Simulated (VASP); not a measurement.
# KCl (Sylvite) (Fm-3m) in VASP: a series of runs, part 2 of 2

VASP 6.6.1.

### 3 Equation of state, revPBE+D2

File run.py:

```python
from ase import Atoms
from ase.calculators.vasp import Vasp
from ase.eos import EquationOfState
from ase.io import Trajectory
from ase.units import GPa

atoms = Atoms(
    ['K', 'Cl'],
    cell=[[0.0, 3.14647, 3.14647], [3.14647, 0.0, 3.14647], [3.14647, 3.14647, 0.0]],
    scaled_positions=[[0.0, 0.0, 0.0], [0.5, 0.5, 0.5]],
    pbc=True,
)
calc = Vasp(
    directory='calc',
    xc='revpbe',
    pp='PBE',
    setups='recommended',
    prec='Accurate',
    encut=520,
    ediff=1e-06,
    ismear=-5,
    sigma=0.05,
    lreal=False,
    lasph=True,
    nelm=60,
    algo='Normal',
    isif=2,
    lwave=False,
    lcharg=False,
    ivdw=1,
    kpts=[7, 7, 7],
    gamma=True,
)
atoms.calc = calc
cell = atoms.cell.copy()
volumes, energies = [], []
traj = Trajectory('eos.traj', 'w')
for x in [0.94, 0.96, 0.98, 1.0, 1.02, 1.04, 1.06]:
    atoms.set_cell(cell * x ** (1 / 3), scale_atoms=True)
    volumes.append(atoms.get_volume())
    energies.append(atoms.get_potential_energy())
    traj.write(atoms)
    print(f'{x:5.2f} {volumes[-1]:12.5f} {energies[-1]:14.6f}')

v0, e0, B = EquationOfState(volumes, energies, eos='murnaghan').fit()
print(f'V0 = {v0:.4f} A^3, E0 = {e0:.6f} eV, B = {B / GPa:.2f} GPa')
```

Potentials or basis: VASP PAW PBE potentials, release 64 (K_sv, Cl).

On the command line:

```bash
$ python run.py
```

Standard output:

```text
0.94     58.56372      -6.963130
 0.96     59.80975      -6.988176
 0.98     61.05579      -7.008512
 1.00     62.30183      -7.024375
 1.02     63.54786      -7.036076
 1.04     64.79390      -7.043928
 1.06     66.03994      -7.048204
<dir> UserWarning: The minimum volume of your fit is not in your volumes.  You may not have a minimum in your dataset!
  warnings.warn(
V0 = 67.0002 A^3, E0 = -7.049165 eV, B = 22.15 GPa
```

OUTCAR:

```text
ENCUT = 520.000000
   EDIFF = 1.00e-06
   GGA = RE
   PREC = Accurate
   ISIF = 2
   ISMEAR = -5
   NELM = 60
[... 525 lines left out ...]
      0.00000      0.00000      0.00000         0.000000      0.000000      0.000000
      3.20818      3.20818      3.20818         0.000000      0.000000      0.000000
 -----------------------------------------------------------------------------------
    total drift:                                0.000000      0.000000      0.000000

  FREE ENERGIE OF THE ION-ELECTRON SYSTEM (eV)
  ---------------------------------------------------
  free  energy   TOTEN  =        -7.0482044131 eV

  energy  without entropy=       -7.0482044131  energy(sigma->0) =       -7.04820441
```

INCAR:

```text
ENCUT = 520.000000
SIGMA = 0.050000
EDIFF = 1.00e-06
ALGO = Normal
GGA = RE
PREC = Accurate
ISIF = 2
ISMEAR = -5
NELM = 60
IVDW = 1
LASPH = .TRUE.
LCHARG = .FALSE.
LWAVE = .FALSE.
LREAL = .FALSE.
```

It took 2.4 min on 1 thread of Intel Xeon Platinum 8488C (Sapphire Rapids), shared host; peak memory 0.19 GiB.

What came out:

```
Equilibrium volume : 33.51 Å³/atom (rough: see the caveat)
Bulk modulus       : 22 GPa (rough)
```

Energy against volume, from the lowest point:
```
volume (Å³/atom)  energy (meV/atom)
          29.282              42.54
          29.905              30.01
          30.528              19.85
          31.151              11.91
          31.774               6.06
          32.397               2.14
          33.020               0.00
```

Caveat: the minimum lies near or beyond the end of the volumes run; the PAW data sets were made with another functional, which shifts forces and pressure a little.

### 4 Band structure, revTPSS

File INCAR:

```
ALGO = Normal
EDIFF = 1E-6
ENCUT = 520
ISIF = 2
ISMEAR = -1
LASPH = T
LCHARG = F
LMIXTAU = T
LREAL = F
LWAVE = F
METAGGA = RTPSS
NELM = 60
PREC = Accurate
SIGMA = 0.05
```

File KPOINTS:

```
k-points
0
Gamma
  7 7 7
```

File POSCAR:

```
KCl
1.0
    0.0000000000      3.1464700000      3.1464700000
    3.1464700000      0.0000000000      3.1464700000
    3.1464700000      3.1464700000      0.0000000000
K Cl
1 1
Direct
    0.0000000000      0.0000000000      0.0000000000
    0.5000000000      0.5000000000      0.5000000000
```

File KPOINTS_OPT:

```
path GXWKGLUWLK,UX
10
line-mode
reciprocal
 0.0000000000  0.0000000000  0.0000000000  G
 0.5000000000  0.0000000000  0.5000000000  X

 0.5000000000  0.0000000000  0.5000000000  X
 0.5000000000  0.2500000000  0.7500000000  W

 0.5000000000  0.2500000000  0.7500000000  W
 0.3750000000  0.3750000000  0.7500000000  K

 0.3750000000  0.3750000000  0.7500000000  K
 0.0000000000  0.0000000000  0.0000000000  G

 0.0000000000  0.0000000000  0.0000000000  G
 0.5000000000  0.5000000000  0.5000000000  L

 0.5000000000  0.5000000000  0.5000000000  L
 0.6250000000  0.2500000000  0.6250000000  U

 0.6250000000  0.2500000000  0.6250000000  U
 0.5000000000  0.2500000000  0.7500000000  W

 0.5000000000  0.2500000000  0.7500000000  W
 0.5000000000  0.5000000000  0.5000000000  L

 0.5000000000  0.5000000000  0.5000000000  L
 0.3750000000  0.3750000000  0.7500000000  K

 0.6250000000  0.2500000000  0.6250000000  U
 0.5000000000  0.0000000000  0.5000000000  X
```

On the command line:

```bash
$ cat potpaw_PBE.64/K_sv/POTCAR potpaw_PBE.64/Cl/POTCAR > POTCAR
$ mpirun -np 1 vasp_std > vasp.out
```

It took 1.8 min on 1 thread of Intel Xeon 6975P-C (Granite Rapids), shared host; peak memory 0.21 GiB.

The run converged. Its results:

```
Free energy             : -8.4870 eV
Pressure                : 0.7 GPa
Band gap on the k mesh  : 5.59 eV, direct
Band gap along the path : 5.59 eV, direct
```

Levels at the corners of the path, in eV from the valence-band top:
| point | band 6 | band 7 | band 8 | band 9 | band 10 | band 11 |
| --- | --- | --- | --- | --- | --- | --- |
| Γ | 0.00 | 0.00 | 0.00 | 5.59 | 8.77 | 8.77 |
| X | -0.65 | -0.22 | -0.22 | 6.85 | 8.84 | 10.44 |
| X | -0.65 | -0.22 | -0.22 | 6.85 | 8.84 | 10.44 |
| W | -0.48 | -0.47 | -0.47 | 8.38 | 8.38 | 9.96 |
| W | -0.48 | -0.47 | -0.47 | 8.38 | 8.38 | 9.96 |
| K | -0.56 | -0.54 | -0.29 | 7.60 | 9.43 | 9.81 |
| K | -0.56 | -0.54 | -0.29 | 7.60 | 9.43 | 9.81 |
| Γ | 0.00 | 0.00 | 0.00 | 5.59 | 8.77 | 8.77 |
| Γ | 0.00 | 0.00 | 0.00 | 5.59 | 8.77 | 8.77 |
| L | -1.04 | -0.32 | -0.32 | 7.92 | 9.00 | 11.01 |
| L | -1.04 | -0.32 | -0.32 | 7.92 | 9.00 | 11.01 |
| U | -0.56 | -0.54 | -0.29 | 7.60 | 9.43 | 9.81 |
| U | -0.56 | -0.54 | -0.29 | 7.60 | 9.43 | 9.81 |
| W | -0.48 | -0.47 | -0.47 | 8.38 | 8.38 | 9.96 |
| W | -0.48 | -0.47 | -0.47 | 8.38 | 8.38 | 9.96 |
| L | -1.04 | -0.32 | -0.32 | 7.92 | 9.00 | 11.01 |
| L | -1.04 | -0.32 | -0.32 | 7.92 | 9.00 | 11.01 |
| K | -0.56 | -0.54 | -0.29 | 7.60 | 9.43 | 9.81 |
| U | -0.56 | -0.54 | -0.29 | 7.60 | 9.43 | 9.81 |
| X | -0.65 | -0.22 | -0.22 | 6.85 | 8.84 | 10.44 |

Caveat: the PAW data sets were made with another functional, which shifts forces and pressure a little.

### 5 Band structure, MS2

File INCAR:

```
ALGO     = Normal         # electronic algorithm
EDIFF    = 1E-6           # SCF threshold, eV
ENCUT    = 520            # plane-wave cutoff, eV
ISIF     = 2              # what is computed and relaxed
ISMEAR   = -1             # smearing method
LASPH    = True           # aspherical terms in the spheres
LCHARG   = False          # write CHGCAR
LMIXTAU  = True         
LREAL    = False          # projectors in reciprocal space
LWAVE    = False          # write WAVECAR
METAGGA  = MS2            # meta-GGA
NELM     = 60             # most SCF steps
PREC     = Accurate       # precision mode
SIGMA    = 0.05           # smearing width, eV
```

KPOINTS is that of step 4.

POSCAR is that of step 4.

KPOINTS_OPT is that of step 4.

On the command line:

```bash
$ cat potpaw_PBE.64/K_sv/POTCAR potpaw_PBE.64/Cl/POTCAR > POTCAR
$ mpirun -np 1 vasp_std > vasp.out
```

Run time: 1.7 min. Hardware: 1 thread of Intel Xeon 6975P-C (Granite Rapids), shared host; peak memory 0.21 GiB.

It converged, with:

- Free energy: -17.2275 eV
- Pressure: 0.1 GPa
- Band gap on the k mesh: 5.83 eV, direct
- Band gap along the path: 5.83 eV, direct

Levels at the corners of the path, in eV from the valence-band top:
```tsv
point	band 4	band 5	band 6	band 7	band 8	band 9	band 10	band 11	band 12
Γ	-10.86	-10.86	0.00	0.00	0.00	5.83	9.10	9.10	9.10
X	-10.91	-10.91	-0.65	-0.22	-0.22	7.06	9.22	10.53	11.28
X	-10.91	-10.91	-0.65	-0.22	-0.22	7.06	9.22	10.53	11.28
W	-10.95	-10.79	-0.47	-0.46	-0.46	8.58	8.58	10.35	10.89
W	-10.95	-10.79	-0.47	-0.46	-0.46	8.58	8.58	10.35	10.89
K	-10.89	-10.83	-0.55	-0.53	-0.28	7.81	9.60	10.18	11.12
K	-10.89	-10.83	-0.55	-0.53	-0.28	7.81	9.60	10.18	11.12
Γ	-10.86	-10.86	0.00	0.00	0.00	5.83	9.10	9.10	9.10
Γ	-10.86	-10.86	0.00	0.00	0.00	5.83	9.10	9.10	9.10
L	-10.86	-10.68	-1.01	-0.31	-0.31	8.11	9.18	11.43	11.43
L	-10.86	-10.68	-1.01	-0.31	-0.31	8.11	9.18	11.43	11.43
U	-10.89	-10.83	-0.55	-0.53	-0.28	7.81	9.60	10.18	11.12
U	-10.89	-10.83	-0.55	-0.53	-0.28	7.81	9.60	10.18	11.12
W	-10.95	-10.79	-0.47	-0.46	-0.46	8.58	8.58	10.35	10.89
W	-10.95	-10.79	-0.47	-0.46	-0.46	8.58	8.58	10.35	10.89
L	-10.86	-10.68	-1.01	-0.31	-0.31	8.11	9.18	11.43	11.43
L	-10.86	-10.68	-1.01	-0.31	-0.31	8.11	9.18	11.43	11.43
K	-10.89	-10.83	-0.55	-0.53	-0.28	7.81	9.60	10.18	11.12
U	-10.89	-10.83	-0.55	-0.53	-0.28	7.81	9.60	10.18	11.12
X	-10.91	-10.91	-0.65	-0.22	-0.22	7.06	9.22	10.53	11.28
```

Caveat: the PAW data sets were made with another functional, which shifts forces and pressure a little.

### 6 For comparison

An earlier run on the cell as given: functional PBEsol; potentials or basis VASP PAW PBE potentials, release 64 (K_sv, Cl); cutoff 520 eV; k mesh 7 × 7 × 7; occupations fermi-dirac, width 0.05 eV; no spin polarisation.

* Pressure: -0.4 GPa
* Band gap on the k mesh: 5.02 eV, direct

### 7 The runs side by side

| task | level | spin | smearing | ladder | gap on the mesh (eV) | pressure (GPa) |
| --- | --- | --- | --- | --- | --- | --- |
| hyperfine couplings | BLYP+D3(BJ) | collinear, ferromagnetic start | gaussian 0.1 eV | - | 5.18 | -0.8 |
| equation of state | revPBE+D2 | off | tetrahedron | - | - | - |
| band structure | revTPSS | off | fermi-dirac 0.05 eV | - | 5.59 | 0.7 |
| band structure | MS2 | off | fermi-dirac 0.05 eV | - | 5.83 | 0.1 |
| single point | PBEsol | off | fermi-dirac 0.05 eV | free | 5.02 | -0.4 |

Alike in all rows: potentials or basis VASP PAW PBE potentials, release 64 (K_sv, Cl); cell as given; k mesh 7 × 7 × 7; cutoff (eV) 520.

On the cell as given the gap runs from 5.02 eV (PBEsol) to 5.83 eV (MS2). The pressure there spans -0.8 GPa (BLYP+D3(BJ)) to 0.7 GPa (revTPSS); a positive pressure means that this level wants a larger cell, a negative one a smaller.

Caveats: the PAW data sets were made with another functional, which shifts forces and pressure a little; an odd mesh through Γ misses points on the zone boundary, where band edges often lie (some runs); the minimum lies near or beyond the end of the volumes run (some runs).

Absolute energies hang on the potentials; compare differences alone.

### 8 Comparison with measurements

Step 2. The gap isn't set beside the deposited one, since this odd mesh misses points on the zone boundary.

Step 4. Measured gap of KCl: 8.68 eV (a printed reference work, monograph). This calculation gives 5.59 eV (-3.09 eV). The value is that of revTPSS, without temperature or zero-point motion.

Step 5. Measured gap of KCl: 8.68 eV (a printed reference work, monograph). This calculation gives 5.83 eV (-2.85 eV). The value is that of MS2, without temperature or zero-point motion.
